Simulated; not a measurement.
Response of Fe to small distortions

```
Fe
1.0
     0.00000    1.94174    1.96511
     1.49844    0.00000    1.96511
     1.49844    1.94174    0.00000
Fe
1
Direct
  0.00000 0.00000 0.00000
```

The conventional cell has a = 2.997 Å, b = 3.883 Å, c = 3.930 Å, α = 90.00°, β = 90.00°, γ = 90.00°. Fe (atom 1) has 12 Fe at 2.45 to 2.76 Å as nearest neighbours.

Structure from Materials Project entry mp-1271068 (possibly hypothetical), not relaxed further.

The magnetic state is the one reached from the start moments; no search over orders was made, so it needn't be the ground state.

The calculation used DFT, PBE, all-electron LAPW, scalar-relativistic.

Sampling and basis: a Γ-centred 16×16×16 k mesh, Fermi–Dirac smearing of 0.05 eV, basis error target 0.5 meV/atom, spin-polarised from start moments Fe 3 μB.

The unchanged cell is at -0.61 GPa.

In a metal, stresses and small energies carry noise from the k mesh.

x, y and z are the Cartesian axes of the cell as listed; fractional coordinates follow a strain, and an engineering shear is twice the off-diagonal strain component.

With equal xy, yz and zx engineering shear strains of -3 %: energy change +8 meV/atom; stress change (xx, yy, zz, yz, xz, xy) 0.76, 0.61, 0.52, 2.31, 2.47, 2.93 GPa, compression positive; moment 2.20 → 2.20 μB.

(1) With this change (equal xy, yz and zx engineering shear strains of -1 %), what becomes of the energy and stress and moment?

(2) With this change (equal xy, yz and zx engineering shear strains of +2 %), what becomes of the energy and stress and moment?

With equal xy, yz and zx engineering shear strains of -2 %: energy change +4 meV/atom; stress change (xx, yy, zz, yz, xz, xy) 0.38, 0.29, 0.26, 1.60, 1.62, 1.94 GPa, compression positive; moment 2.20 → 2.20 μB.

(3) With this change (equal xy, yz and zx engineering shear strains of +1 %), what becomes of the energy and stress and moment?

With equal xy, yz and zx engineering shear strains of +3 %: energy change +9 meV/atom; stress change (xx, yy, zz, yz, xz, xy) 0.70, 0.73, 0.70, -2.56, -2.75, -3.19 GPa, compression positive; moment 2.20 → 2.21 μB.

Results:

(1) Energy change under 1 meV/atom; stress change (xx, yy, zz, yz, xz, xy) 0.10, 0.08, 0.08, 0.81, 0.79, 0.94 GPa, compression positive; moment 2.20 → 2.20 μB.

(2) Energy change +4 meV/atom; stress change (xx, yy, zz, yz, xz, xy) 0.37, 0.36, 0.36, -1.73, -1.74, -2.04 GPa, compression positive; moment 2.20 → 2.21 μB.

(3) Energy change under 1 meV/atom; stress change (xx, yy, zz, yz, xz, xy) 0.10, 0.10, 0.10, -0.87, -0.84, -1.00 GPa, compression positive; moment 2.20 → 2.20 μB.

Run times: 7 timed runs behind this took 2.4 to 4.9 min of wall time each (median 4.2 min), on one thread of various Arm Neoverse and Intel Xeon processors. Launch command: `dft run input.yaml --threads 1 --pin off --max-ram 3072MiB --backend cpu --events-out ev --progress --plain --runs-dir out`. The hosts were shared, and the program was a development build.
